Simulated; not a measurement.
Runs of the program on LaGe3Rh. The structure is tetragonal, space group I4mm (No. 107). The conventional cell has a = 4.432 Å, b = 4.432 Å, c = 10.101 Å, α = 90.00°, β = 90.00°, γ = 90.00°. Around La (site symmetry 4mm) lie 12 Ge at 3.23 to 3.46 Å and 5 Rh at 3.43 to 3.53 Å. Rh (site symmetry 4mm) has 5 Ge at 2.41 to 2.45 Å as nearest neighbours. Around Ge (site symmetry 4mm) lie 1 Rh at 2.41 Å and 4 Ge at 2.73 Å. Ge (site symmetry 2mm) has 2 Rh at 2.45 Å and 2 Ge at 2.73 Å as nearest neighbours. The cell is a database's computed one.

```csv
task,level,spin,cell,k mesh,cutoff (eV),smearing,points for each segment of the path,gap on the mesh (eV),pressure (GPa),relaxed volume (Å³/atom),largest force (eV/Å)
single point,PBE,off,as given,9 × 9 × 9,420,gaussian 0.013 eV,-,none,2.0,-,0.07
relaxation of cell and atoms,PBEsol+D3(BJ),off,relaxed,9 × 9 × 9,420,fermi-dirac 0.05 eV,-,none,0.0,(a),-
band structure,r2SCAN,"SOC, no magnetisation",as given,7 × 7 × 7,500,fermi-dirac 0.05 eV,14,none,0.0,-,0.02
single point,PBE,off,as given,9 × 9 × 9,420,gaussian 0.014 eV,-,none,2.0,-,0.07
relaxation of cell and atoms,PBE+D4,off,relaxed,9 × 9 × 9,420,fermi-dirac 0.05 eV,-,none,0.0,19.55,0.01
```

Alike in all rows: potentials or basis built-in PAW.

Q: Estimate the missing entries.

A: (a) 18.73.

Caveats: the plane-wave basis is chosen anew once the cell has moved, so the energies of steps on either side of that aren't comparable (some runs); pairwise dispersion overbinds metals, which lowers pressure and volume (some runs); the PAW data sets come from PBE, with cores solved anew for the run's functional, which leaves a small shift of forces and pressure (some runs); the magnetic or orbital state may not be the lowest (some runs).

A k mesh can miss the band edges, and rows without SOC leave out spin-orbit coupling on Ge, La, Rh.

A gap of «none» marks a metal or a gap under the smearing width.

Wall time of the runs with 5 atoms in the input: PBE single point (2 runs), 9.2 to 9.5 s each; PBE+D4 cell relaxation, 52 s; PBEsol+D3(BJ) cell relaxation, 65 s; r2SCAN band structure with spin-orbit coupling, 4 min. They ran on 2 threads of Intel Xeon Platinum 8488C (Sapphire Rapids). Launch command: `dft run input.yaml --threads 2 --pin off --max-ram 5632MiB --backend cpu --events-out ev --progress --plain --runs-dir out`. The times give a sense of scale, and aren't a controlled comparison. The hosts were shared with other jobs. The program was a development build.
